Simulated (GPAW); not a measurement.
Ge:

```xyz
2
Lattice="0.0000 2.8289 2.8289 2.8289 0.0000 2.8289 2.8289 2.8289 0.0000" Properties=species:S:1:pos:R:3 pbc="T T T"
Ge    4.2434    4.2434    4.2434
Ge    2.8289    2.8289    2.8289
```

| Quantity | Value |
| --- | --- |
| Program | GPAW 26.7.0 |
| Task | relaxation of cell and atoms |
| Functional | RPBE |
| Dispersion | D3(BJ) |
| Potentials or basis | the program's PAW data sets (release 1.2.1) made for this functional |
| Cutoff | 600 eV |
| Basis | pw |
| k mesh | 8 × 8 × 8 |
| Occupations | fermi-dirac, width 0.05 eV |
| Spin | no spin polarisation |

At the start: pressure -4.0 GPa; volume 22.64 Å³/atom.

Q: Where does the relaxation end?

A: Over 4 steps the energy falls by 17.4 meV/atom and the volume is 21.33 Å³/atom (-5.8 %); space group Fd-3m (No. 227, to 0.05 Å).

Step by step:
```
step  energy change (eV)  largest force (eV/Å)  pressure (GPa)  volume (Å³)
   1              0.0000                0.0000           -4.01        45.28
   2             -0.0125                0.0000           -3.32        44.73
   3             -0.0344                0.0000            0.51        42.37
   4             -0.0348                0.0000           -0.04        42.67
```

Final structure:
```
CELL_PARAMETERS angstrom
0.00000 2.77347 2.77347
2.77347 0.00000 2.77347
2.77347 2.77347 0.00000
ATOMIC_POSITIONS crystal
Ge 0.75000 0.75000 0.75000
Ge 0.50000 0.50000 0.50000
```

The cell as given is a measured one (22.64 Å³/atom); RPBE+D3(BJ) puts the equilibrium volume -5.8 % from it, thermal expansion not counted.

Caveat: the real-space grid changes only in steps as the cell moves.

Cost: the RPBE+D3(BJ) cell relaxation behind this (2 atoms in its input) took 38 s on one thread of Arm Neoverse V1. The host was shared with other jobs.
